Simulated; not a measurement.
## ZrO2 (Fm-3m), random displacements

These are results of an electronic-structure code, DFT PBE, scalar-relativistic, plane waves, PAW, not measurements. Cutoff 420 eV, Γ-centred 6×6×6 k-points, Gaussian smearing of 0.05 eV. No spin polarisation. Energies are free energies at this smearing, counted from the undisturbed cell; pressure is positive in compression.

Zero of the scan (as given, not relaxed at this level; this fluorite-type form isn't the usual structure):

```yaml
crystal:
  lattice:
    - [5.07000, 0.00000, 0.00000]
    - [0.00000, -5.07000, 0.00000]
    - [0.00000, 0.00000, -5.07000]
  atoms:
    - { symbol: Zr, position: [0.00000, 0.50000, 0.50000] }
    - { symbol: Zr, position: [0.50000, 0.00000, 0.50000] }
    - { symbol: Zr, position: [0.50000, 0.50000, 0.00000] }
    - { symbol: Zr, position: [0.00000, 0.00000, 0.00000] }
    - { symbol: O, position: [0.25000, 0.25000, 0.25000] }
    - { symbol: O, position: [0.75000, 0.75000, 0.25000] }
    - { symbol: O, position: [0.75000, 0.25000, 0.75000] }
    - { symbol: O, position: [0.25000, 0.75000, 0.75000] }
    - { symbol: O, position: [0.75000, 0.75000, 0.75000] }
    - { symbol: O, position: [0.25000, 0.25000, 0.75000] }
    - { symbol: O, position: [0.25000, 0.75000, 0.25000] }
    - { symbol: O, position: [0.75000, 0.25000, 0.25000] }
```

The atoms are displaced (Å, in the unstrained cell):

```
atom ux uy uz
 Zr1   0.156  -0.078   0.325
 Zr2  -0.019   0.264   0.031
 Zr3  -0.046  -0.019   0.130
 Zr4   0.281  -0.042   0.062
  O5   0.136   0.241  -0.041
  O6   0.054  -0.028  -0.042
  O7  -0.242  -0.279   0.002
  O8   0.132  -0.036   0.166
  O9  -0.049   0.008  -0.050
 O10   0.018  -0.076  -0.133
 O11  -0.162  -0.041  -0.071
 O12  -0.259   0.087  -0.378
```

Strain (Voigt, engineering shear): (-0.0076, 0.0198, 0.0030, 0.0009, -0.0099, -0.0103).

Problem. What are the energy change, the stress and the forces?

Solution. ΔE = 565.7 meV/atom; stress (xx, yy, zz, yz, xz, xy; compression positive) (30.17, 22.37, 26.72, -7.61, 5.84, -9.31) GPa; gap on the mesh 1.88 eV.
```
atom Fx (eV/Å) Fy Fz
 Zr1      -6.17   5.96  -5.76
 Zr2       5.23  -4.03   0.81
 Zr3       3.17   0.73  -1.29
 Zr4      -4.36  -0.53   0.64
  O5      -3.65  -2.77   0.75
  O6      -0.83   1.25   1.32
  O7       3.27   2.72  -1.48
  O8      -4.72   2.17  -4.27
  O9       2.34  -2.12  -0.21
 O10      -2.97   0.73   1.56
 O11       3.95  -1.20   4.46
 O12       4.74  -2.92   3.48
```

Cost: 1 run of about 0.44 core-minutes, on AMD EPYC 9R45 (Zen 5) (shared hosts).